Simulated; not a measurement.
**AuCClO: further runs on the relaxed cell**

The task here is to estimate one member of a computed series from the others.

Method: DFT PBE, scalar-relativistic, plane waves, PAW.

### The system as given

Symmetry: Cmcm, No. 63, orthorhombic system. Conventional cell: a = 4.924 Å, b = 17.440 Å, c = 5.332 Å, α = 90.00°, β = 90.00°, γ = 90.00°. C (site symmetry m2m) is surrounded by 1 O at 1.14 Å. Au (site symmetry m2m) is surrounded by 1 C at 1.90 Å and 1 Cl at 2.26 Å. Around Cl (site symmetry m2m) lie 1 Au at 2.26 Å. O (site symmetry m2m) has 1 C at 1.14 Å as nearest neighbours.

Structure file:

```xyz
8
Lattice="2.4621 -8.7201 0.0000 2.4621 8.7201 0.0000 0.0000 0.0000 5.3322" Properties=species:S:1:pos:R:3 pbc="T T T"
C     2.4621   -6.4812    1.3330
C     2.4621    6.4812    3.9991
Au    2.4621   -4.5831    1.3330
Au    2.4621    4.5831    3.9991
Cl    2.4621    2.3240    3.9991
Cl    2.4621   -2.3240    1.3330
O     2.4621   -7.6193    1.3330
O     2.4621    7.6193    3.9991
```

It goes back to an entry of the Materials Project, which need not be the stable form.

This cell was relaxed beforehand with the same method: volume 28.62 Å³/atom, gap on the mesh 3.19 eV.

Set-up of the first run:

input.yaml reads:

```yaml
crystal:
  lattice:
    - [2.4620753019, -8.7201493181, 0.0]
    - [2.4620753019, 8.7201493181, 0.0]
    - [0.0, 0.0, 5.3321716431]
  atoms:
    - { symbol: C, position: [0.871619537, 0.128380463, 0.25] }
    - { symbol: C, position: [0.128380463, 0.871619537, 0.75] }
    - { symbol: Au, position: [0.7627869456, 0.2372130544, 0.25] }
    - { symbol: Au, position: [0.2372130544, 0.7627869456, 0.75] }
    - { symbol: Cl, position: [0.3667457582, 0.6332542418, 0.75] }
    - { symbol: Cl, position: [0.6332542418, 0.3667457582, 0.25] }
    - { symbol: O, position: [0.9368805204, 0.0631194796, 0.25] }
    - { symbol: O, position: [0.0631194796, 0.9368805204, 0.75] }
basis:
  ecutwfc: 420
kpoints:
  mp_grid: { grid: [6, 6, 4] }
hamiltonian:
  xc: pbesol
scf:
  occupations: { method: gaussian, width: 0.02 }
output:
  forces: true
  stress: true
  eigenvalues: true
relax:
  adjacent_minimum: "off"
  f_tol: 0.005
  max_steps: 50
  cell: { stress_tol: 0.05 }
```

Run with:

```bash
> dft run input.yaml --threads 4 --pin off --max-ram 10240MiB --backend cpu --events-out ev --progress --plain --runs-dir out
```

Steps of the session up to this table: Relaxing with PBEsol; The cell under PBE+D3(BJ); The cell under LDA; Relaxing with r2SCAN.

One table of the session follows, with a row left open; its other results are not shown here.

It belongs to the step «Relaxed cells side by side». 

```
functional  a (Å)  b (Å)  c (Å)  volume (Å³/atom)  gap on the mesh (eV)
       PBE  9.061  9.061  5.332             28.62                  3.19
    PBEsol  9.356  9.356  4.742             24.33                  2.37
PBE+D3(BJ)      ?      ?      ?                 ?                     ?
       LDA  8.165  8.165  4.879             18.77                  1.81
    r2SCAN  8.574  8.574  5.262             22.67                  2.96
```

Q: Estimate the row for PBE+D3(BJ) from the others.

**Answer.** a (Å): 8.414; b (Å): 8.414; c (Å): 5.295; volume (Å³/atom): 21.76; gap on the mesh (eV): 2.45. In the column «a (Å)» it lies between LDA (8.165) and r2SCAN (8.574).

Wall-clock times with 8 atoms in the input, where recorded: PBE cell relaxation, 83 s; PBEsol cell relaxation, 88 s; LDA cell relaxation, 98 s; PBE+D3(BJ) cell relaxation, 1.8 min; r2SCAN cell relaxation, 2.9 min. They ran on 4 threads of Intel Xeon Platinum 8488C (Sapphire Rapids). This isn't a like-for-like benchmark. The hosts were shared, and the program was a development build.
